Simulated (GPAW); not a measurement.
# Ag (Fm-3m) in GPAW: notebook, part 2 of 3

GPAW 26.7.0. Earlier steps stand in the parts before.

## 4. Band structure, vdW-DF-cx, spin-orbit coupling, no magnetisation

File run.py:

```python
import numpy as np
from ase.dft.bandgap import bandgap
from ase.io import read, write
from gpaw import GPAW, PW
from gpaw.spinorbit import soc_eigenstates

atoms = read('Ag.cif')

calc = GPAW(mode=PW(600),
            xc={'name': 'vdW-DF-cx', 'backend': 'libvdwxc'},
            kpts={'size': (11, 11, 11), 'gamma': True},
            occupations={'name': 'fermi-dirac', 'width': 0.05},
            nbands=18,
            convergence={'density': 1e-05, 'energy': 1e-05},
            maxiter=150,
            txt='gpaw.txt')
atoms.calc = calc
energy = atoms.get_potential_energy()
forces = atoms.get_forces()
calc.write('gs.gpw')
write('result.traj', atoms)
print(f'Energy: {energy:.6f} eV')
print('Forces (eV/A):')
print(forces.round(4))
print('Fermi level:', round(calc.get_fermi_level(), 4), 'eV')
print(f'Gap: {bandgap(calc)[0]:.4f} eV, direct: {bandgap(calc, direct=True)[0]:.4f} eV')

path = atoms.cell.bandpath('GXWKGLUWLK,UX', npoints=60, eps=1e-4)
bs_calc = calc.fixed_density(kpts=path, symmetry='off', nbands=26,
                             convergence={'bands': 'CBM+6.0', 'eigenstates': 1e-6}, txt='bands.txt')
bs = bs_calc.band_structure()
bs.write('bs.json')
print(f'Gap on the path: {bandgap(bs_calc)[0]:.4f} eV')

soc = soc_eigenstates(bs_calc, theta=0, phi=0)
np.savetxt('soc_bands.dat', soc.eigenvalues(), fmt='%.4f')
mesh = soc_eigenstates('gs.gpw', theta=0, phi=0)
np.savetxt('soc_mesh.dat', mesh.eigenvalues(), fmt='%.4f')
print('Fermi level with spin-orbit coupling:', round(mesh.fermi_level, 4), 'eV')
```

File Ag.cif:

```cif
data_Ag
_cell_length_a 2.88888475
_cell_length_b 2.88888475
_cell_length_c 2.88888475
_cell_angle_alpha 60.00000000
_cell_angle_beta 60.00000000
_cell_angle_gamma 60.00000000
_space_group_name_H-M_alt 'P1'
_space_group_name_Hall 'P 1'
_space_group_IT_number 1
loop_
_space_group_symop_operation_xyz
'x,y,z'
loop_
_atom_site_label
_atom_site_type_symbol
_atom_site_symmetry_multiplicity
_atom_site_Wyckoff_symbol
_atom_site_fract_x
_atom_site_fract_y
_atom_site_fract_z
_atom_site_occupancy
Ag1 Ag 1 a 0.0000000000 0.0000000000 0.0000000000 1
```

Potentials or basis: GPAW PAW data sets (gpaw-data 1.2.1), pw.

Command:

```console
$ OMP_NUM_THREADS=1 python run.py
```

gpaw.txt:

```text
__  _  _
 | _ |_)|_||  |
 |__||  | ||/\| - 26.7.0

Input parameters:
  mode=PW(ecut=600.0),
  convergence={'density': 1e-05, 'energy': 1e-05},
  kpts=MonkhorstPack(size=(11, 11, 11), gamma=True),
  maxiter=150,
  nbands=18,
  occupations=Occupations(name='fermi-dirac', width=0.05),
  xc=XC(name='vdW-DF-cx', backend='libvdwxc')

Diagonalizing LCAO Hamiltonian
Converting LCAO to pw mode

       Ag

Atoms  # Å, Bohr magnetons
|   | symbol |        x |        y |        z |    initial magnetic moments |
|---|--------|----------|----------|----------|-----------------------------|
| 0 |     Ag | 0.000000 | 0.000000 | 0.000000 | ( 0.0000,  0.0000,  0.0000) |

Unit cell  # Å
| periodic |        x |        y |        z |  lengths |    angles |
|----------|----------|----------|----------|----------|-----------|
|      yes | 2.888885 | 0.000000 | 0.000000 | 2.888885 | 60.000000 |
|      yes | 1.444442 | 2.501848 | 0.000000 | 2.888885 | 60.000000 |
|      yes | 1.444442 | 0.833949 | 2.358765 | 2.888885 | 60.000000 |

Number of symmetries: 48
Symmetry operations  # r_c * U_cc + t_c -> r_c
|    | kind |            matrix            |
|----|------|------------------------------|
|  0 |  σ   |  1, 0, 0,  1, 0,-1,  1,-1, 0 |
|  1 |  C2  |  1, 0, 0,  1,-1, 0,  1, 0,-1 |
|  2 |  E   |  1, 0, 0,  0, 1, 0,  0, 0, 1 |
|  3 |  σ   |  1, 0, 0,  0, 0, 1,  0, 1, 0 |
|  4 |  C4  |  1, 0,-1,  1, 0, 0,  1,-1, 0 |
|  5 |  S6  |  1, 0,-1,  1,-1, 0,  1, 0, 0 |
|  6 |  σ   |  1, 0,-1,  0, 1,-1,  0, 0,-1 |
|  7 |  C3  |  1, 0,-1,  0, 0,-1,  0, 1,-1 |
|  8 |  S6  |  1,-1, 0,  1, 0, 0,  1, 0,-1 |
|  9 |  C4  |  1,-1, 0,  1, 0,-1,  1, 0, 0 |
| 10 |  C3  |  1,-1, 0,  0,-1, 1,  0,-1, 0 |
| 11 |  σ   |  1,-1, 0,  0,-1, 0,  0,-1, 1 |
| 12 |  σ   |  0, 1, 0,  1, 0, 0,  0, 0, 1 |
| 13 |  C4  |  0, 1, 0,  0, 1,-1, -1, 1, 0 |
| 14 |  C3  |  0, 1, 0,  0, 0, 1,  1, 0, 0 |
| 15 |  S6  |  0, 1, 0, -1, 1, 0,  0, 1,-1 |
| 16 |  C2  |  0, 1,-1,  1, 0,-1,  0, 0,-1 |
| 17 |  σ   |  0, 1,-1,  0, 1, 0, -1, 1, 0 |
| 18 |  S4  |  0, 1,-1,  0, 0,-1,  1, 0,-1 |
| 19 |  C4  |  0, 1,-1, -1, 1, 0,  0, 1, 0 |
| 20 |  C3  |  0, 0, 1,  1, 0, 0,  0, 1, 0 |
| 21 |  σ   |  0, 0, 1,  0, 1, 0,  1, 0, 0 |
| 22 |  S6  |  0, 0, 1,  0,-1, 1, -1, 0, 1 |
| 23 |  C4  |  0, 0, 1, -1, 0, 1,  0,-1, 1 |
| 24 |  S4  |  0, 0,-1,  1, 0,-1,  0, 1,-1 |
| 25 |  C3  |  0, 0,-1,  0, 1,-1,  1, 0,-1 |
| 26 |  C2  |  0, 0,-1,  0,-1, 0, -1, 0, 0 |
| 27 |  S6  |  0, 0,-1, -1, 0, 0,  0,-1, 0 |
| 28 |  S4  |  0,-1, 1,  1,-1, 0,  0,-1, 0 |
| 29 |  C4  |  0,-1, 1,  0, 0, 1, -1, 0, 1 |
| 30 |  C2  |  0,-1, 1,  0,-1, 0,  1,-1, 0 |
| 31 |  σ   |  0,-1, 1, -1, 0, 1,  0, 0, 1 |
| 32 |  C3  |  0,-1, 0,  1,-1, 0,  0,-1, 1 |
| 33 |  S6  |  0,-1, 0,  0, 0,-1, -1, 0, 0 |
| 34 |  S4  |  0,-1, 0,  0,-1, 1,  1,-1, 0 |
[... 65 lines left out ...]
    core:    30
    charge:  0.0  # [|e|]
    compensation charges:
      type: gauss
      rc: 0.40  # [Å]
      lmax: 2
    cutoffs:
      filter: 2.35  # [Å]
      core: 2.19  # [Å]
    projectors
    | kind |    occ | energy [eV] | rcut [Å] |
    |------|--------|-------------|----------|
    |   5s |  1.000 |      -4.401 |    1.286 |
    |   4p |  6.000 |     -58.577 |    1.328 |
    |   5p |  0.000 |      -0.738 |    1.328 |
    |   4d | 10.000 |      -7.446 |    1.180 |
    |    s |        |      22.811 |    1.286 |
    |    d |        |      19.766 |    1.180 |

    Using partial waves for Ag as LCAO basis

Reference energy: -144597.826354  # eV

eigensolver:
  PPCG
  Converge bands: occupied
  niter=2

density mixing:
  MSR1-Mixer
  Pratt-step length: 0.05
  Maximum mixing coefficient: 0.75
  Old densities: 10
  SVD Regularization: 0.005
  Good broyden scale: 1.0
  Trust region scale: 1.0
  Backstep threshold: 4.0
  History deletion threshold: 6.0
  Fourier metric: weight=20.0, sigma=0.015

occupation numbers:
  Fermi-Dirac:
    width: 0.0500  # eV

poisson solver:
  ecut: 4800.0  # eV

xc functional:
  name: vdW-DF-cx with libvdwxc
  Mode: serial
  Semilocal: GGA_X_LV_RPW86+LDA_C_PW with 2 nearest neighbor stencil
  Local blocksize: 36 x 36 x 36
  PAW datasets: PBE

convergence criteria:
- Maximum integral of absolute [dens]ity change: 1e-05 electrons / valence electron
- Maximum [total energy] change in last 3 cyles: 1e-05 eV / valence electron
- Maximum integral of absolute [eigenst]ate change: 4e-08 eV^2 / valence electron
maximum number of iterations: 150

SCF iterations
|iter     | |      energy | eigst |  dens |
|---------|-|-------------|-------|-------|
|iter:   1| |   42.553942 | -0.66 |       |
|iter:   2| |   42.613958 | -3.50 | -1.32 |
|iter:   3| |   42.793630 | -3.11 | -1.37 |
|iter:   4| |   42.796037 | -4.09 | -2.14 |
|iter:   5| |   42.796726 | -4.21 | -2.42 |
|iter:   6| |   42.796722 | -7.07 | -3.84 |
|iter:   7| |   42.796720c| -7.15 | -4.13 |
|iter:   8| |   42.796720c| -8.69c| -5.32c|

Converged in 8 steps
Energy contributions relative to reference atoms: (reference = -144597.826354)

Energy contributions:
  Kinetic:           0.774769
  Coulomb:          -1.731851
  Zero:              0.135989
  External:          0.000000
  Xc:               43.619149
  Entropy:          -0.002672
  Spinorbit:         0.000000
  ----------------------------
  Free energy:      42.795384
  Extrapolated:     42.796720

dipole moment: (-18.024964, -10.406718, -7.358661)  # |e|*Ang

Fermi level: 8.421
Eigenvalues  # (at kpt = [0.000, 0.000, 0.000])
| band index |      eig [eV] | occ [0-2] |
|------------|---------------|-----------|
|          0 |       -47.224 |     2.000 |
|          1 |       -47.224 |     2.000 |
|          2 |       -47.224 |     2.000 |
|          3 |         0.396 |     2.000 |
|          4 |         3.370 |     2.000 |
|          5 |         3.370 |     2.000 |
[... 10 lines left out ...]
|         16 |        33.442 |     0.000 |
|         17 |        38.663 |     0.000 |

No gap
No difference between direct/indirect transitions

Forces  # eV/Ang
|        x |       y |        z |
|----------|---------|----------|
| -0.00000 | 0.00000 | -0.00000 |  # Ag   0

# Writing to gs.gpw (mode='')
```

stdout:

```text
Energy: 42.796720 eV
Forces (eV/A):
[[-0.  0. -0.]]
Fermi level: 8.4214 eV
Gap: 0.0000 eV, direct: 0.0000 eV
Gap on the path: 0.0000 eV
Fermi level with spin-orbit coupling: 8.4317 eV
```

bands.txt:

```text
Diagonalizing LCAO Hamiltonian
Converting LCAO to pw mode
convergence criteria:
- Maximum integral of absolute [eigenst]ate change: 1e-06 eV^2 / valence electron
maximum number of iterations: 150

SCF iterations
|iter     | |      energy | eigst |  dens |
|---------|-|-------------|-------|-------|
[... 63 lines left out ...]
         [0.42857143, 0.42857143, 0.64285714],
         [0.41071429, 0.41071429, 0.67857143],
         [0.39285714, 0.39285714, 0.71428571],
         [0.375     , 0.375     , 0.75      ],
         [0.625     , 0.25      , 0.625     ],
         [0.59375   , 0.1875    , 0.59375   ],
         [0.5625    , 0.125     , 0.5625    ],
         [0.53125   , 0.0625    , 0.53125   ],
         [0.5       , 0.        , 0.5       ]])),
  maxiter=150,
  nbands=26,
  occupations=Occupations(name='fermi-dirac', width=0.05),
  symmetry=Symmetry(point_group=False, time_reversal=False),
  xc=XC(name='vdW-DF-cx', backend='libvdwxc')
```

Results:

```
Free energy             : 42.7954 eV
Band gap along the path : none (metal or under the smearing width)
```

Levels at the corners of the path, in eV from the Fermi level:
| point | band 13 | band 14 | band 15 | band 16 | band 17 | band 18 | band 19 | band 20 |
| --- | --- | --- | --- | --- | --- | --- | --- | --- |
| Γ | -4.84 | -4.84 | -3.96 | -3.96 | -3.96 | -3.96 | 16.06 | 16.06 |
| X | -3.13 | -3.13 | -2.80 | -2.80 | 1.34 | 1.34 | 6.51 | 6.51 |
| W | -3.97 | -3.97 | -2.99 | -2.99 | 5.55 | 5.55 | 5.88 | 5.88 |
| K | -3.80 | -3.80 | -3.24 | -3.24 | 4.04 | 4.04 | 5.02 | 5.02 |
| Γ | -4.84 | -4.84 | -3.96 | -3.96 | -3.96 | -3.96 | 16.06 | 16.06 |
| L | -3.31 | -3.31 | -3.09 | -3.09 | -0.66 | -0.66 | 3.38 | 3.38 |
| U | -3.80 | -3.80 | -3.24 | -3.24 | 4.04 | 4.04 | 5.02 | 5.02 |
| W | -3.97 | -3.97 | -2.99 | -2.99 | 5.55 | 5.55 | 5.88 | 5.88 |
| L | -3.31 | -3.31 | -3.09 | -3.09 | -0.66 | -0.66 | 3.38 | 3.38 |
| K | -3.80 | -3.80 | -3.24 | -3.24 | 4.04 | 4.04 | 5.02 | 5.02 |
| U | -3.80 | -3.80 | -3.24 | -3.24 | 4.04 | 4.04 | 5.02 | 5.02 |
| X | -3.13 | -3.13 | -2.80 | -2.80 | 1.34 | 1.34 | 6.51 | 6.51 |

Caveat: spin-orbit coupling was added after a scalar SCF, so levels and gaps hold it while energy, forces, pressure and moments don't; this program's spin-orbit splittings come out too wide for heavy elements; the PAW data sets were made with another functional, which shifts forces and pressure a little.

## 5. Equation of state, rSCAN

File run.py:

```python
import spglib
from ase import Atoms
from ase.eos import EquationOfState
from ase.io import Trajectory, read
from ase.units import GPa
from gpaw import GPAW, PW

atoms = read('Ag.cif')
cell, positions, numbers = spglib.find_primitive(
    (atoms.cell[:], atoms.get_scaled_positions(), atoms.numbers), symprec=1e-4)
atoms = Atoms(numbers, cell=cell, scaled_positions=positions, pbc=True)

traj = Trajectory('eos.traj', 'w')
volumes, energies = [], []
for x in [0.94, 0.96, 0.98, 1.0, 1.02, 1.04, 1.06]:
    a = atoms.copy()
    a.set_cell(atoms.cell * x**(1 / 3), scale_atoms=True)
    calc = GPAW(mode=PW(600),
                xc='MGGA_X_RSCAN+MGGA_C_RSCAN',
                kpts={'size': (11, 11, 11), 'gamma': True},
                occupations={'name': 'fermi-dirac', 'width': 0.05},
                nbands=18,
                convergence={'density': 1e-05, 'energy': 1e-05},
                maxiter=150,
                txt=f'eos-{x:.2f}.txt')
    a.calc = calc
    energies.append(a.get_potential_energy(force_consistent=True))
    volumes.append(a.get_volume())
    p = -a.get_stress()[:3].mean() / GPa
    calc.write(f'eos-{x:.2f}.gpw')
    traj.write(a)
    print(f'{x:.2f} {volumes[-1]:10.4f} A^3 {energies[-1]:14.6f} eV {p:9.3f} GPa', flush=True)

v0, e0, B = EquationOfState(volumes, energies, eos='birchmurnaghan').fit()
print(f'V0 = {v0:.4f} A^3, E0 = {e0:.6f} eV, B0 = {B / GPa:.2f} GPa')
```

File Ag.cif:

```cif
data_Ag
_cell_length_a 4.08550000
_cell_length_b 4.08550000
_cell_length_c 4.08550000
_cell_angle_alpha 90.00000000
_cell_angle_beta 90.00000000
_cell_angle_gamma 90.00000000
_space_group_name_H-M_alt 'Fm-3m'
_space_group_name_Hall '-F 4 2 3'
_space_group_IT_number 225
loop_
_space_group_symop_operation_xyz
'x,y,z'
'-x,-y,-z'
'-y,x,z'
'y,-x,-z'
'-x,-y,z'
'x,y,-z'
'y,-x,z'
'-y,x,-z'
'x,-y,-z'
'-x,y,z'
'-y,-x,-z'
'y,x,z'
'-x,y,-z'
'x,-y,z'
'y,x,-z'
'-y,-x,z'
'z,x,y'
'-z,-x,-y'
'z,-y,x'
'-z,y,-x'
'z,-x,-y'
'-z,x,y'
'z,y,-x'
'-z,-y,x'
'-z,x,-y'
'z,-x,y'
'-z,-y,-x'
'z,y,x'
'-z,-x,y'
'z,x,-y'
'-z,y,x'
'z,-y,-x'
'y,z,x'
'-y,-z,-x'
'x,z,-y'
'-x,-z,y'
'-y,z,-x'
'y,-z,x'
'-x,z,y'
'x,-z,-y'
'-y,-z,x'
'y,z,-x'
'-x,-z,-y'
'x,z,y'
'y,-z,-x'
'-y,z,x'
'x,-z,y'
'-x,z,-y'
'x,y+1/2,z+1/2'
'-x,-y+1/2,-z+1/2'
'-y,x+1/2,z+1/2'
[... 62 lines left out ...]
'-z+1/2,-x,-y+1/2'
'z+1/2,-y,x+1/2'
'-z+1/2,y,-x+1/2'
'z+1/2,-x,-y+1/2'
'-z+1/2,x,y+1/2'
'z+1/2,y,-x+1/2'
'-z+1/2,-y,x+1/2'
'-z+1/2,x,-y+1/2'
'z+1/2,-x,y+1/2'
'-z+1/2,-y,-x+1/2'
'z+1/2,y,x+1/2'
'-z+1/2,-x,y+1/2'
'z+1/2,x,-y+1/2'
'-z+1/2,y,x+1/2'
'z+1/2,-y,-x+1/2'
'y+1/2,z,x+1/2'
'-y+1/2,-z,-x+1/2'
'x+1/2,z,-y+1/2'
'-x+1/2,-z,y+1/2'
'-y+1/2,z,-x+1/2'
'y+1/2,-z,x+1/2'
'-x+1/2,z,y+1/2'
'x+1/2,-z,-y+1/2'
'-y+1/2,-z,x+1/2'
'y+1/2,z,-x+1/2'
'-x+1/2,-z,-y+1/2'
'x+1/2,z,y+1/2'
'y+1/2,-z,-x+1/2'
'-y+1/2,z,x+1/2'
'x+1/2,-z,y+1/2'
'-x+1/2,z,-y+1/2'
'x+1/2,y+1/2,z'
'-x+1/2,-y+1/2,-z'
'-y+1/2,x+1/2,z'
'y+1/2,-x+1/2,-z'
'-x+1/2,-y+1/2,z'
'x+1/2,y+1/2,-z'
'y+1/2,-x+1/2,z'
'-y+1/2,x+1/2,-z'
'x+1/2,-y+1/2,-z'
'-x+1/2,y+1/2,z'
'-y+1/2,-x+1/2,-z'
'y+1/2,x+1/2,z'
'-x+1/2,y+1/2,-z'
'x+1/2,-y+1/2,z'
'y+1/2,x+1/2,-z'
'-y+1/2,-x+1/2,z'
'z+1/2,x+1/2,y'
'-z+1/2,-x+1/2,-y'
'z+1/2,-y+1/2,x'
'-z+1/2,y+1/2,-x'
'z+1/2,-x+1/2,-y'
'-z+1/2,x+1/2,y'
'z+1/2,y+1/2,-x'
'-z+1/2,-y+1/2,x'
'-z+1/2,x+1/2,-y'
'z+1/2,-x+1/2,y'
'-z+1/2,-y+1/2,-x'
'z+1/2,y+1/2,x'
'-z+1/2,-x+1/2,y'
'z+1/2,x+1/2,-y'
'-z+1/2,y+1/2,x'
'z+1/2,-y+1/2,-x'
'y+1/2,z+1/2,x'
'-y+1/2,-z+1/2,-x'
'x+1/2,z+1/2,-y'
'-x+1/2,-z+1/2,y'
'-y+1/2,z+1/2,-x'
'y+1/2,-z+1/2,x'
'-x+1/2,z+1/2,y'
'x+1/2,-z+1/2,-y'
'-y+1/2,-z+1/2,x'
'y+1/2,z+1/2,-x'
'-x+1/2,-z+1/2,-y'
'x+1/2,z+1/2,y'
'y+1/2,-z+1/2,-x'
'-y+1/2,z+1/2,x'
'x+1/2,-z+1/2,y'
'-x+1/2,z+1/2,-y'
loop_
_atom_site_label
_atom_site_type_symbol
_atom_site_symmetry_multiplicity
_atom_site_Wyckoff_symbol
_atom_site_fract_x
_atom_site_fract_y
_atom_site_fract_z
_atom_site_occupancy
Ag1 Ag 4 a 0.0000000000 0.0000000000 0.0000000000 1
```

Command:

```console
$ OMP_NUM_THREADS=1 python run.py
```

Results (log left out):

* Equilibrium volume: 17.25 Å³/atom (rough: see the caveat)
* Bulk modulus: 103 GPa (rough)

Energy against volume, from the lowest point:
```csv
volume (Å³/atom),energy (meV/atom)
16.025,33.63
16.366,16.36
16.707,5.71
17.048,0.49
17.389,0.00
17.730,3.60
18.071,10.76
```

Caveat: the PAW data sets were made with another functional, which shifts forces and pressure a little.

(Part 2 of 3 ends here.)
